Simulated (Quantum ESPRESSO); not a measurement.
# YbAl3 (Pm-3m) in Quantum ESPRESSO: Hubbard U by linear response with LDA+U

Aim: the Hubbard U by linear response of YbAl3 with LDA+U.

Program: Quantum ESPRESSO 7.5. These are calculated values, not measurements. Logs are shortened: lines on timing, memory, paths and dates and some standing lists are left out, and cuts for length are marked.

**1. Starting point**

It takes space group Pm-3m (No. 221, cubic). The conventional cell has a = 4.292 Å, b = 4.292 Å, c = 4.292 Å, α = 90.00°, β = 90.00°, γ = 90.00°. Yb (site symmetry m-3m) has 12 Al at 3.03 Å as nearest neighbours. Al (site symmetry 4/mmm) is surrounded by 4 Yb at 3.03 Å and 8 Al at 3.03 Å.

The cell comes from a database or a generator and needn't be the stable form of this composition.

**2. Hubbard U by linear response, LDA+U, collinear spin, ferromagnetic start**

pw.in

```
&CONTROL
  calculation = 'scf'
  prefix = 'pwscf'
  outdir = './tmp'
  pseudo_dir = './pseudo'
  tprnfor = .true.
  tstress = .true.
  disk_io = 'low'
/
&SYSTEM
  ibrav = 0
  nat = 4
  ntyp = 2
  ecutwfc = 50
  ecutrho = 300
  nbnd = 27
  occupations = 'smearing'
  smearing = 'gaussian'
  degauss = 0.01999163
  nspin = 2
  starting_magnetization(1) = 0.0417
  starting_magnetization(2) = 0
/
&ELECTRONS
  conv_thr = 8d-10
  electron_maxstep = 120
  mixing_beta = 0.3
/
ATOMIC_SPECIES
Yb   173.0540 Yb.LDA_PW-JTH.UPF
Al    26.9815 Al.LDA_PW-JTH.UPF
CELL_PARAMETERS angstrom
   4.2921000000    0.0000000000    0.0000000000
   0.0000000000    4.2921000000    0.0000000000
   0.0000000000    0.0000000000    4.2921000000
ATOMIC_POSITIONS crystal
Yb     0.0000000000    0.0000000000    0.0000000000
Al     0.5000000000    0.0000000000    0.5000000000
Al     0.5000000000    0.5000000000    0.0000000000
Al     0.0000000000    0.5000000000    0.5000000000
K_POINTS automatic
4 4 4 0 0 0
HUBBARD {ortho-atomic}
U Yb-4f 0.0001
```

scf2.in

```
&CONTROL
  calculation = 'scf'
  prefix = 'pwscf'
  outdir = './tmp'
  pseudo_dir = './pseudo'
  tprnfor = .true.
  tstress = .true.
  disk_io = 'low'
/
&SYSTEM
  ibrav = 0
  nat = 4
  ntyp = 2
  ecutwfc = 50
  ecutrho = 300
  nbnd = 27
  occupations = 'smearing'
  smearing = 'gaussian'
  degauss = 0.01999163
  nspin = 2
  starting_magnetization(1) = 0.0417
  starting_magnetization(2) = 0
/
&ELECTRONS
  conv_thr = 1d-13
  electron_maxstep = 120
  mixing_beta = 0.3
  startingpot = 'file'
  startingwfc = 'file'
/
ATOMIC_SPECIES
Yb   173.0540 Yb.LDA_PW-JTH.UPF
Al    26.9815 Al.LDA_PW-JTH.UPF
CELL_PARAMETERS angstrom
   4.2921000000    0.0000000000    0.0000000000
   0.0000000000    4.2921000000    0.0000000000
   0.0000000000    0.0000000000    4.2921000000
ATOMIC_POSITIONS crystal
Yb     0.0000000000    0.0000000000    0.0000000000
Al     0.5000000000    0.0000000000    0.5000000000
Al     0.5000000000    0.5000000000    0.0000000000
Al     0.0000000000    0.5000000000    0.5000000000
K_POINTS automatic
4 4 4 0 0 0
HUBBARD {ortho-atomic}
U Yb-4f 0.0001
```

hp.in

```
&INPUTHP
  prefix = 'pwscf'
  outdir = './tmp'
  nq1 = 2
  nq2 = 2
  nq3 = 2
  conv_thr_chi = 1d-06
  niter_max = 80
  iverbosity = 1
  alpha_mix(1) = 0.15
/
```

Potentials or basis: JTH 2.0 LDA.

The run is started by

```console
$ OMP_NUM_THREADS=1 pw.x -in pw.in > pw.out
$ OMP_NUM_THREADS=1 pw.x -in scf2.in > scf2.out
$ OMP_NUM_THREADS=1 hp.x -in hp.in > hp.out
```

pw.out:

```text
This program is part of the open-source Quantum ESPRESSO suite
     for quantum simulation of materials; please cite
         "P. Giannozzi et al., J. Phys.:Condens. Matter 21 395502 (2009);
         "P. Giannozzi et al., J. Phys.:Condens. Matter 29 465901 (2017);
         "P. Giannozzi et al., J. Chem. Phys. 152 154105 (2020);
     in publications or presentations arising from this work. More details at

     file Yb.LDA_PW-JTH.UPF: wavefunction(s)  5S 6S 5P 0P 5D 0D 4F 0F renormalized
     file Al.LDA_PW-JTH.UPF: wavefunction(s)  3S 0S 3P 0P renormalized
     Message from routine setup:
     using ibrav=0 with symmetry is DISCOURAGED, use correct ibrav instead

     G-vector sticks info
     --------------------
     sticks:   dense  smooth     PW     G-vecs:    dense   smooth      PW
     Sum        1565    1049    305                46753    25533    4139

     Using Slab Decomposition

     bravais-lattice index     =            0
     lattice parameter (alat)  =       8.1109  a.u.
     unit-cell volume          =     533.5881 (a.u.)^3
     number of atoms/cell      =            4
     number of atomic types    =            2
     number of electrons       =        33.00
     number of Kohn-Sham states=           27
     kinetic-energy cutoff     =      50.0000  Ry
     charge density cutoff     =     300.0000  Ry
     scf convergence threshold =      8.0E-10
     mixing beta               =       0.3000
     number of iterations used =            8  plain     mixing
     Exchange-correlation= SLA PW NOGX NOGC
                           (   1   4   0   0   0   0   0)
     Hubbard projectors: ortho-atomic
     Hubbard parameters of DFT+U (Dudarev formulation) in eV:
     U(Yb-4f) =  0.0001

     Internal variables: lda_plus_u =T, lda_plus_u_kind = 0

     Internal variables: orbital_resolved =F, hub_pot_fix =F, apply_U = F

     celldm(1)=   8.110893  celldm(2)=   0.000000  celldm(3)=   0.000000
     celldm(4)=   0.000000  celldm(5)=   0.000000  celldm(6)=   0.000000

     crystal axes: (cart. coord. in units of alat)
               a(1) = (   1.000000   0.000000   0.000000 )
               a(2) = (   0.000000   1.000000   0.000000 )
               a(3) = (   0.000000   0.000000   1.000000 )

     reciprocal axes: (cart. coord. in units 2 pi/alat)
               b(1) = (  1.000000  0.000000  0.000000 )
               b(2) = (  0.000000  1.000000  0.000000 )
               b(3) = (  0.000000  0.000000  1.000000 )

     PseudoPot. # 1 for Yb read from file:
     Yb.LDA_PW-JTH.UPF
     Pseudo is Projector augmented-wave + core cor, Zval = 24.0
     Generated using ATOMPAW code
     Shape of augmentation charge: SINC**2
     Using radial grid of 1117 points,  8 beta functions with:
                l(1) =   0
                l(2) =   0
                l(3) =   1
                l(4) =   1
                l(5) =   2
                l(6) =   2
                l(7) =   3
                l(8) =   3
     Q(r) pseudized with 0 coefficients

     PseudoPot. # 2 for Al read from file:
     Al.LDA_PW-JTH.UPF
     Pseudo is Projector augmented-wave + core cor, Zval =  3.0
     Generated using ATOMPAW code
     Shape of augmentation charge: SINC**2
     Using radial grid of  982 points,  4 beta functions with:
                l(1) =   0
                l(2) =   0
                l(3) =   1
                l(4) =   1
     Q(r) pseudized with 0 coefficients

     atomic species   valence    mass     pseudopotential
     Yb               24.00   173.05400     Yb( 1.00)
     Al                3.00    26.98150     Al( 1.00)

     Starting magnetic structure
     atomic species   magnetization
     Yb              0.042
     Al              0.000

     48 Sym. Ops., with inversion, found

   Cartesian axes

     site n.     atom                  positions (alat units)
         1        Yb     tau(   1) = (   0.0000000   0.0000000   0.0000000  )
         2        Al     tau(   2) = (   0.5000000   0.0000000   0.5000000  )
         3        Al     tau(   3) = (   0.5000000   0.5000000   0.0000000  )
         4        Al     tau(   4) = (   0.0000000   0.5000000   0.5000000  )

     number of k points=    10  Gaussian smearing, width (Ry)=  0.0200
                       cart. coord. in units 2pi/alat
        k(    1) = (   0.0000000   0.0000000   0.0000000), wk =   0.0156250
        k(    2) = (   0.0000000   0.0000000   0.2500000), wk =   0.0937500
        k(    3) = (   0.0000000   0.0000000  -0.5000000), wk =   0.0468750
        k(    4) = (   0.0000000   0.2500000   0.2500000), wk =   0.1875000
        k(    5) = (   0.0000000   0.2500000  -0.5000000), wk =   0.1875000
        k(    6) = (   0.0000000  -0.5000000  -0.5000000), wk =   0.0468750
        k(    7) = (   0.2500000   0.2500000   0.2500000), wk =   0.1250000
        k(    8) = (   0.2500000   0.2500000  -0.5000000), wk =   0.1875000
        k(    9) = (   0.2500000  -0.5000000  -0.5000000), wk =   0.0937500
        k(   10) = (  -0.5000000  -0.5000000  -0.5000000), wk =   0.0156250
[... 57 lines left out ...]
       0.000  0.000  0.000  0.000  0.000  0.857  0.000
       0.000  0.000  0.000  0.000  0.000  0.000  0.857

     Number of occupied Hubbard levels =   13.0000

     Atomic wfc used for Hubbard projectors are orthogonalized

     Starting wfcs are   56 randomized atomic wfcs

     Self-consistent Calculation

     iteration #  1     ecut=    50.00 Ry     beta= 0.30
     Davidson diagonalization with overlap
     ethr =  1.00E-02,  avg # of iterations =  3.7

     =================== HUBBARD OCCUPATIONS ===================
     ------------------------ ATOM    1 ------------------------
     Tr[ns(  1)] (up, down, total) =   5.36289  5.36101 10.72390
     Atomic magnetic moment for atom   1 =   0.00189
     SPIN  1
     eigenvalues:
       0.760  0.760  0.760  0.770  0.771  0.771  0.771
     eigenvectors (columns):
      -0.000  0.957  0.288  0.000  0.000 -0.000 -0.000
       0.573  0.062 -0.206 -0.000  0.305  0.296 -0.666
       0.215 -0.165  0.549 -0.000  0.096 -0.732 -0.282
      -0.000 -0.000 -0.000 -0.000  0.914 -0.036  0.403
[... 18 lines left out ...]
       0.000  0.000  0.000 -0.178 -0.710  0.681  0.000
      -0.000 -0.000  0.000 -0.000 -0.000  0.000 -1.000
       0.713  0.128  0.317 -0.010 -0.423 -0.443  0.000
      -0.330  0.063  0.716  0.603 -0.086  0.068  0.000
     occupation matrix ns (before diag.):
       0.761  0.000  0.000  0.000 -0.000  0.000  0.000
       0.000  0.766  0.000 -0.000 -0.000  0.004 -0.000
       0.000  0.000  0.766  0.000 -0.000 -0.000 -0.004
       0.000 -0.000  0.000  0.769 -0.000 -0.000  0.000
      -0.000 -0.000 -0.000 -0.000  0.771 -0.000 -0.000
       0.000  0.004 -0.000 -0.000 -0.000  0.764  0.000
       0.000 -0.000 -0.004  0.000 -0.000  0.000  0.764

     Number of occupied Hubbard levels =   10.7239

     Threshold (ethr) on eigenvalues was too large:
     Diagonalizing with lowered threshold

     Davidson diagonalization with overlap
     ethr =  7.73E-04,  avg # of iterations =  2.5

     negative rho (up, down):  2.089E-03 2.174E-03
[... 307 lines left out ...]
     iteration # 27     ecut=    50.00 Ry     beta= 0.30
     Davidson diagonalization with overlap
     ethr =  2.14E-10,  avg # of iterations =  1.0

     negative rho (up, down):  2.135E-03 2.135E-03

     Magnetic moment per site  (integrated on atomic sphere of radius R)
     atom   1 (R=0.292)  charge= 22.1762  magn= -0.0000
     atom   2 (R=0.292)  charge=  1.9351  magn=  0.0000
     atom   3 (R=0.292)  charge=  1.9351  magn=  0.0000
     atom   4 (R=0.292)  charge=  1.9351  magn=  0.0000

     End of self-consistent calculation

     =================== HUBBARD OCCUPATIONS ===================
     ------------------------ ATOM    1 ------------------------
     Tr[ns(  1)] (up, down, total) =   5.33631  5.33633 10.67264
     Atomic magnetic moment for atom   1 =  -0.00002
     SPIN  1
     eigenvalues:
       0.755  0.755  0.755  0.760  0.771  0.771  0.771
     eigenvectors (columns):
      -0.043  0.984  0.175 -0.000  0.000  0.000 -0.000
       0.580  0.059 -0.186  0.000  0.186  0.203 -0.741
       0.193 -0.094  0.574 -0.000  0.287 -0.726 -0.127
      -0.000 -0.000 -0.000  0.000  0.902  0.303  0.309
       0.000  0.000  0.000  1.000 -0.000 -0.000  0.000
      -0.749 -0.076  0.240 -0.000  0.144  0.157 -0.574
       0.249 -0.121  0.740 -0.000 -0.222  0.562  0.098
     occupation matrix ns (before diag.):
[... 14 lines left out ...]
      -0.000 -0.000 -0.000  0.000  0.888  0.223  0.401
       0.000 -0.000  0.000  1.000 -0.000 -0.000  0.000
      -0.739 -0.053  0.276 -0.000  0.244  0.038 -0.560
       0.279 -0.212  0.709 -0.000 -0.140  0.596 -0.021
     occupation matrix ns (before diag.):
       0.755  0.000  0.000  0.000 -0.000  0.000  0.000
       0.000  0.765  0.000 -0.000 -0.000  0.008 -0.000
       0.000  0.000  0.765  0.000 -0.000 -0.000 -0.008
       0.000 -0.000  0.000  0.771 -0.000 -0.000  0.000
      -0.000 -0.000 -0.000 -0.000  0.760 -0.000 -0.000
       0.000  0.008 -0.000 -0.000 -0.000  0.761  0.000
       0.000 -0.000 -0.008  0.000 -0.000  0.000  0.761

     Number of occupied Hubbard levels =   10.6726

 ------ SPIN UP ------------

          k = 0.0000 0.0000 0.0000 (  3191 PWs)   bands (ev):

   -41.2502 -13.5089 -13.5089 -13.5089   1.1055   7.8013   7.8013   8.8661
     8.8661   8.8661   9.5931   9.5931   9.5931   9.6667   9.8953   9.8953
     9.8953  11.7953  12.8285  12.8285  12.8285  15.1090  15.1090  15.1090
    15.8892  15.8892  18.3671
[... 52 lines left out ...]
   -41.2484 -13.5541 -13.5541 -13.5248   4.6031   5.5173   5.5173   7.0805
     8.4444   9.0106   9.0106   9.6559   9.6559   9.6599   9.6890   9.7044
     9.7044   9.7893  12.8129  14.9022  15.3542  15.5428  15.5515  15.5515
    17.5407  18.7091  18.7092

          k =-0.5000-0.5000-0.5000 (  3184 PWs)   bands (ev):

   -41.2481 -13.5501 -13.5501 -13.5501   5.6974   5.6974   5.6974   6.4782
     8.2596   8.2596   8.2596   9.6549   9.6549   9.6549   9.6904   9.6904
     9.6904   9.7305  11.1780  15.1233  15.1233  16.8196  16.8196  16.8196
    19.7485  19.7485  19.7485

 ------ SPIN DOWN ----------

          k = 0.0000 0.0000 0.0000 (  3191 PWs)   bands (ev):

   -41.2502 -13.5089 -13.5089 -13.5089   1.1055   7.8013   7.8013   8.8660
     8.8660   8.8660   9.5931   9.5931   9.5931   9.6667   9.8953   9.8953
     9.8953  11.7954  12.8284  12.8284  12.8284  15.1090  15.1090  15.1090
    15.8892  15.8892  18.3671
[... 52 lines left out ...]
   -41.2484 -13.5541 -13.5541 -13.5248   4.6031   5.5173   5.5173   7.0805
     8.4444   9.0106   9.0106   9.6558   9.6558   9.6598   9.6889   9.7043
     9.7043   9.7893  12.8129  14.9021  15.3542  15.5428  15.5515  15.5515
    17.5407  18.7091  18.7092

          k =-0.5000-0.5000-0.5000 (  3184 PWs)   bands (ev):

   -41.2481 -13.5501 -13.5501 -13.5501   5.6974   5.6974   5.6974   6.4782
     8.2595   8.2595   8.2595   9.6548   9.6548   9.6548   9.6903   9.6903
     9.6903   9.7305  11.1780  15.1233  15.1233  16.8196  16.8196  16.8196
    19.7485  19.7485  19.7485

     the Fermi energy is    10.1704 ev

!    total energy              =   -1106.96638891 Ry
     total all-electron energy =     -1106.966389 Ry
     estimated scf accuracy    <          4.9E-10 Ry
     smearing contrib. (-TS)   =      -0.00538791 Ry
     internal energy E=F+TS    =   -1106.96100100 Ry

     The total energy is F=E-TS. E is the sum of the following terms:
     one-electron contribution =    -462.05511435 Ry
     hartree contribution      =     171.37814087 Ry
     xc contribution           =     -40.46957162 Ry
     ewald contribution        =    -245.84169976 Ry
     Hubbard energy            =       0.00000932 Ry
     one-center paw contrib.   =    -529.97276547 Ry

     total magnetization       =    -0.00 Bohr mag/cell
     absolute magnetization    =     0.00 Bohr mag/cell

     convergence has been achieved in  27 iterations

     negative rho (up, down):  2.135E-03 2.135E-03

     Forces acting on atoms (cartesian axes, Ry/au):

     atom    1 type  1   force =     0.00000000    0.00000000    0.00000000
     atom    2 type  2   force =     0.00000000    0.00000000    0.00000000
     atom    3 type  2   force =     0.00000000    0.00000000    0.00000000
     atom    4 type  2   force =     0.00000000    0.00000000    0.00000000

     Total force =     0.000000     Total SCF correction =     0.000000

     Computing stress (Cartesian axis) and pressure

     negative rho (up, down):  2.135E-03 2.135E-03
          total   stress  (Ry/bohr**3)                   (kbar)     P=      -70.66
  -0.00048032   0.00000000   0.00000000          -70.66        0.00        0.00
   0.00000000  -0.00048032   0.00000000            0.00      -70.66        0.00
   0.00000000   0.00000000  -0.00048032            0.00        0.00      -70.66

=------------------------------------------------------------------------------=
   JOB DONE.
=------------------------------------------------------------------------------=
```

It took 9.3 min on 1 thread of AMD EPYC 9R45 (Zen 5), shared host; peak memory 0.54 GiB.

What came out:

| Quantity | Value |
| --- | --- |
| Free energy | -15061.0450 eV |
| Pressure | -7.1 GPa |
| Band gap on the k mesh | none (metal or under the smearing width) |
| Net moment | 0.00 μB per cell |
| Absolute moment | 0.00 μB per cell |
| Valence electrons inside the program's atomic spheres | Yb 22.18; Al 1.94 |
| Hubbard U from linear response | 2.07 eV |

Eigenvalues of the final occupation matrices:
```
   site  spin  trace                         eigenvalues
Yb 1 4f     1   5.34  0.75 0.75 0.75 0.76 0.77 0.77 0.77
Yb 1 4f     2   5.34  0.75 0.75 0.75 0.76 0.77 0.77 0.77
```

Hubbard U from linear response:
```
site  manifold  U (eV)
   1     Yb-4f    2.07
```
On the first site the bare response is -0.933 and the screened one -0.315 eV⁻¹.

Caveat: the k mesh is coarse (spacing up to 0.37 Å⁻¹), so the values aren't converged; spin-orbit coupling is left out, which moves the levels of the heavy elements.
